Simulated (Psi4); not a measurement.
**CHF3 (trifluoromethane): CAM-B3LYP/def2-SVPD**

What is the vertical electron affinity of CHF3 (trifluoromethane) at CAM-B3LYP/def2-SVPD? 

Program for the calculation: Psi4 1.11.

**The experiment to reproduce.**

NIST CCCBDB quotes, for the gas: dipole moment 1.65 D.

The results are compared with them further down.

## Step 1: The system as given

CHF3 has 5 atoms, charge 0, and is taken as a singlet. SMILES: `FC(F)F`. The coordinates come from a PBE0-D4/def2-TZVP relaxation.

Bond lengths: F1–C2 1.331 Å, C2–F3 1.331 Å, C2–F4 1.331 Å, C2–H5 1.093 Å. Angles: F1–C2–F3 108.5°, F1–C2–F4 108.5°, F3–C2–F4 108.5°, F1–C2–H5 110.4°, F3–C2–H5 110.4°, F4–C2–H5 110.4°.

## Step 2: The energy at CAM-B3LYP/def2-SVPD

chf3.xyz

```xyz
5
CHF3
F     -0.668650    -0.329700     1.079190
C      0.019500     0.056360     0.006820
F      1.047350    -0.773770    -0.157470
F     -0.772570    -0.035090    -1.059420
H      0.374370     1.082210     0.130870
```

run_ase.py

```python
import numpy as np
from ase.calculators.psi4 import Psi4
from ase.io import read

a = read('chf3.xyz')
calc = Psi4(atoms=a, method='cam-b3lyp', basis='def2-SVPD', memory='1600MB', num_threads=1, charge=0, multiplicity=1, label='chf3', reference='rks')
calc.psi4.set_options({'puream': True, 'e_convergence': 1e-09, 'd_convergence': 1e-08, 'scf_type': 'pk', 'dft_radial_points': 99, 'dft_spherical_points': 590})
a.calc = calc

print(f'energy: {a.get_potential_energy():.6f} eV')
```

Command:

```bash
python run_ase.py
```

chf3.dat:

```text
[...]
  Running in c1 symmetry.
[...]
  Nuclear repulsion =  133.952934315841190
[...]
  Multiplicity = 1
[...]
  Nalpha       = 17
  Nbeta        = 17
[...]
    Number of basis functions: 97
[...]
   @RKS iter   1:  -337.84903980441339   -1.67529e-01   4.96917e-03 ADIIS/DIIS
[...]
   @RKS iter  10:  -337.92235071682387   -1.70530e-13   7.47927e-09 DIIS
[...]
    Orbital Energies [Eh]
    ---------------------
    Doubly Occupied:
       1A    -24.822186     2A    -24.822176     3A    -24.822172
       4A    -10.529631     5A     -1.407301     6A     -1.312326
       7A     -1.312323     8A     -0.806404     9A     -0.704540
      10A     -0.688850    11A     -0.688849    12A     -0.565151
      13A     -0.565149    14A     -0.527393    15A     -0.527392
      16A     -0.504250    17A     -0.482004
[...]
  @RKS Final Energy:  -337.92235071682387
   => Energetics <=
    Nuclear Repulsion Energy =            133.9529343158411905
    One-Electron Energy =                -734.6497573403937622
    Two-Electron Energy =                 290.3020675334991552
    DFT Exchange-Correlation Energy =     -27.5275952257703977
    Empirical Dispersion Energy =           0.0000000000000000
    VV10 Nonlocal Energy =                  0.0000000000000000
    Total Energy =                       -337.9223507168238712
[...]
 Multipole Moments:
 ------------------------------------------------------------------------------------
     Multipole            Electronic (a.u.)      Nuclear  (a.u.)        Total (a.u.)
 ------------------------------------------------------------------------------------
 L = 1.  Multiply by 2.5417464519 to convert [e a0] to [Debye]
 Dipole X            :         -0.3229298            0.5367396            0.2138098
 Dipole Y            :         -0.9335314            1.5515684            0.6180370
 Dipole Z            :         -0.1128694            0.1876370            0.0747676
 Magnitude           :                                                    0.6582359
[...]
```

Standard output:

```text
energy: -9195.335532 eV
```

It took 16 s on 1 thread of AMD EPYC 7R43 (Zen 3), shared host; peak memory 0.85 GiB.

## Step 3: The doublet anion

calc.inp

```
memory 1.6 GB

molecule molecule1 {
  -1 2
  F
  C 1 R2
  F 2 R3 1 A3
  F 2 R4 1 A4 3 D4
  H 2 R5 1 A5 3 D5

  R2 = 1.331379
  R3 = 1.331384
  A3 = 108.51936
  R4 = 1.331392
  A4 = 108.51995
  D4 = 117.74182
  R5 = 1.092561
  A5 = 110.40751
  D5 = -121.13036
  symmetry c1
}

set {
  basis                def2-SVPD
  reference            uks
  puream               true
  e_convergence        1e-09
  d_convergence        1e-08
  scf_type             pk
  dft_radial_points    99
  dft_spherical_points 590
  maxiter              100
}

e, wfn = energy("cam-b3lyp", return_wfn=True)
oeprop(wfn, "DIPOLE", "MULLIKEN_CHARGES", "MAYER_INDICES")
print_variables()
```

Command:

```bash
psi4 -i calc.inp -o calc.out -n 1
```

calc.out:

```text
[...]
  Running in c1 symmetry.
[...]
  Nuclear repulsion =  133.952939064774910
[...]
  Multiplicity = 2
[...]
  Nalpha       = 18
  Nbeta        = 17
[...]
    Number of basis functions: 97
[...]
   @UKS iter   1:  -337.76888747009804   -8.73768e-02   4.83617e-03 ADIIS/DIIS
[...]
   @UKS iter  13:  -337.84988203610374   -1.44382e-11   6.75211e-09 DIIS
[...]
   @S^2 Observed:                7.502303981E-01
[...]
    Orbital Energies [Eh]
    ---------------------
    Alpha Occupied:
       1A    -24.638484     2A    -24.638473     3A    -24.638470
       4A    -10.324633     5A     -1.221871     6A     -1.128053
       7A     -1.128050     8A     -0.618649     9A     -0.514739
      10A     -0.505125    11A     -0.505125    12A     -0.383340
      13A     -0.383339    14A     -0.344968    15A     -0.344967
      16A     -0.322322    17A     -0.291109    18A      0.097210
    Alpha Virtual:
      19A      0.226585    20A      0.234419    21A      0.234420
      22A      0.311958    23A      0.311959    24A      0.325252
      25A      0.325660    26A      0.325661    27A      0.386635
[...]
  @UKS Final Energy:  -337.84988203610374
   => Energetics <=
    Nuclear Repulsion Energy =            133.9529390647749096
    One-Electron Energy =                -740.8899259066797640
    Two-Electron Energy =                 296.6843678851911932
    DFT Exchange-Correlation Energy =     -27.5972630793900642
    Empirical Dispersion Energy =           0.0000000000000000
    VV10 Nonlocal Energy =                  0.0000000000000000
    Total Energy =                       -337.8498820361037360
[...]
 Multipole Moments:
 ------------------------------------------------------------------------------------
     Multipole            Electronic (a.u.)      Nuclear  (a.u.)        Total (a.u.)
 ------------------------------------------------------------------------------------
 L = 1.  Multiply by 2.5417464519 to convert [e a0] to [Debye]
 Dipole X            :          2.3608050           -1.3257348            1.0350702
 Dipole Y            :         -1.4257929            0.8006768           -0.6251161
 Dipole Z            :         -1.0260538            0.5761993           -0.4498545
 Magnitude           :                                                    1.2901587
[...]
  Mulliken Charges: (a.u.)
   Center  Symbol    Alpha    Beta     Spin     Total
       1     F     4.06097  4.68315 -0.62217  0.25588
       2     C     6.05159  2.28968  3.76192 -2.34127
       3     F     4.06098  4.68315 -0.62217  0.25587
       4     F     4.06101  4.68316 -0.62215  0.25584
       5     H    -0.23456  0.66087 -0.89543  0.57369
   Total alpha = 18.00000, Total beta = 17.00000, Total charge = -1.00000
  Mayer Bond Indices:
  Total Bond Index:
[...]
```

Wall time 29 s (1 thread of AMD EPYC 7R43 (Zen 3), shared host); peak memory 0.84 GiB.

## Step 4: Results

Level: CAM-B3LYP/def2-SVPD.

```
                                         quantity          value
                       singlet CHF3: total energy  -337.92235 Eh
                      singlet CHF3: dipole moment         1.67 D
                        singlet CHF3: HOMO energy      -13.12 eV
                        singlet CHF3: LUMO energy        1.31 eV
                      singlet CHF3: HOMO–LUMO gap       14.43 eV
                      doublet anion: total energy  -337.84988 Eh
doublet anion: HOMO energy (highest over α and β)        2.65 eV
 doublet anion: LUMO energy (lowest over α and β)        5.29 eV
                              doublet anion: ⟨S²⟩          0.750
vertical electron affinity (to the doublet anion)      -1.972 eV
```

**Reading.** The anion lies 1.97 eV (190 kJ/mol) above the neutral: the electron isn't bound at this level, and such a value depends on the basis. At CAM-B3LYP/def2-SVPD: The measured dipole moment is 1.65 D (NIST CCCBDB); the computed value is 0.02 D (1.4 %) too high. The HOMO (doublet anion) lies at positive energy, 2.65 eV; only total energies tell whether the electron is bound.
